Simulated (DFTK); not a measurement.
Runs of DFTK 0.8.2 on Si. It takes space group Fd-3m (No. 227, cubic). The conventional cell has a = 5.444 Å, b = 5.444 Å, c = 5.444 Å, α = 90.00°, β = 90.00°, γ = 90.00°. Si (site symmetry -43m) is surrounded by 4 Si at 2.36 Å. 

| task | level | potentials or basis | k mesh | cutoff (eV) | SCF solver | mesh quality | gap on the mesh (eV) | pressure (GPa) | V0 of scaled cells (Å³/atom) | B0 (GPa) |
| --- | --- | --- | --- | --- | --- | --- | --- | --- | --- | --- |
| band structure | r2SCAN | cp2k.nc.sr.pbe.v0_1.largecore.gth (PBE, GTH) | 8 × 8 × 8 | 735 | - | not flagged | 0.77 | -0.1 | - | - |
| equation of state | LDA | dojo.nc.sr.lda.v0_4_1.stringent.upf (LDA) | 8 × 8 × 8 | 435 | - | not flagged | - | - | (b) | (a) |
| equation of state | r2SCAN | SG15 1.2 (PBE) | 5 × 5 × 5 | 1225 | ScfAndersonSolver | coarse | - | - | 20.37 | 93 |
| single point | PBE | dojo.nc.sr.pbe.v0_4_1.standard.upf (PBE) | 8 × 8 × 8 | 653 | - | not flagged | (c) | 1.3 | - | - |
| band structure | BJ06 | in-house norm-conserving set (r2SCAN, scalar relativistic) | 8 × 8 × 8 | 490 | ScfAndersonSolver | not flagged | 0.52 | - | - | - |

Alike in all rows: no spin polarisation; cell as given; smearing fermi-dirac 0.05 eV.

Task: Estimate the missing entries.

Result: (a) 96; (b) 19.62; (c) 0.62.

Caveats: some runs use coarse meshes; the potentials were made for another functional, which shifts forces and pressure (some runs); the program warned that the kinetic-energy density falls under its von Weizsäcker bound, which can give unphysical results (some runs); GTH potentials come without recommended cutoffs, and this one wasn't checked for convergence (some runs); the program leaves the constant c of mgga_x_tb09 at 1, so the potential is Becke-Johnson's (BJ06) and not Tran and Blaha's, with levels but no total energy (some runs).

A k mesh can miss the band edges.

Timing: 5 timed runs behind this (inputs of 2 atoms) took 28 s to 11 min of wall time each (median 2.2 min), on one thread of Intel Xeon Platinum 8488C (Sapphire Rapids) or Intel Xeon Platinum 8559C (Emerald Rapids). Among them: PBE single point, 42 s; LDA equation of state, 2.2 min; r2SCAN band structure, 2.5 min; r2SCAN equation of state, 11 min. Launch command: `julia --threads=1 run.jl`. Each time covers all that its run computed. The hosts were shared with other jobs, which can slow a run.
